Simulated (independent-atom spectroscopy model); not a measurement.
**Neutron scattering length density of HgI**

Material: HgI, density 7.741 g/cm³ (from a cell in the Crystallography Open Database). Calculated from tabulated bound coherent scattering lengths (real part) and cross sections, with absorption scaled as 1/v; nuclear scattering only.

Wavelength 10 Å.

* Scattering length density: 2.54 × 10⁻⁶ Å⁻²
* Absorption coefficient: 30.0 cm⁻¹
* Incoherent coefficient: 0.0984 cm⁻¹
* N × coherent cross section (no crystal structure): 0.338 cm⁻¹
* 1/e length, absorption and incoherent: 0.333 mm
* X-ray scattering length density at Cu Kα (rₑNΣf₁, Henke): 51.7 × 10⁻⁶ Å⁻²
